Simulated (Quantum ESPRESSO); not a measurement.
## SrHg under changes of volume

One of the cells (30.932 Å³/atom); the others are scaled copies at fixed shape and fractional positions:

```xyz
2
Lattice="3.9550 0.0000 0.0000 0.0000 3.9550 0.0000 0.0000 0.0000 3.9550" Properties=species:S:1:pos:R:3 pbc="T T T"
Hg    0.0000    0.0000    0.0000
Sr    1.9775    1.9775    1.9775
```

* Program: Quantum ESPRESSO 7.5
* Functional: PBE
* Potentials or basis: SSSP 1.3 efficiency PBE
* Cutoff: 816 eV
* Density cutoff: 5987 eV
* k mesh: 7 × 7 × 7
* Occupations: fermi-dirac, width 0.05 eV
* Spin: no spin polarisation

```tsv
volume (Å³/atom)	energy over the lowest point (meV/atom)	pressure (GPa)
29.076	40.36	4.1
29.695	26.14	3.2
30.313	15.36	2.3
30.932	?	?
31.551	2.72	0.9
32.169	0.25	0.3
32.788	0.00	-0.2
```

Problem. What does the run at 30.932 Å³/atom give?

Solution. Energy over the lowest point 7.66 meV/atom; pressure 1.6 GPa.

Worked out: A Birch-Murnaghan fit of order 3 (a polynomial in V^(-2/3)) to the other rows has its minimum at 32.55 Å³/atom with B0 = V·E''(V) = 28 GPa and B' = 4.7. It gives 7.66 meV/atom at 30.932 Å³/atom, against the run's 7.66, and -dE/dV = 1.6 GPa, against 1.6.

Energies are extrapolated to zero smearing.

Timing: 7 timed runs behind this (PBE single point; inputs of 2 atoms) needed 32 to 35 s of wall time each (median 33 s), on one thread of Arm Neoverse V1. Launch command: `OMP_NUM_THREADS=1 pw.x -in pw.in > pw.out`. The hosts were shared with other jobs, which can slow a run.
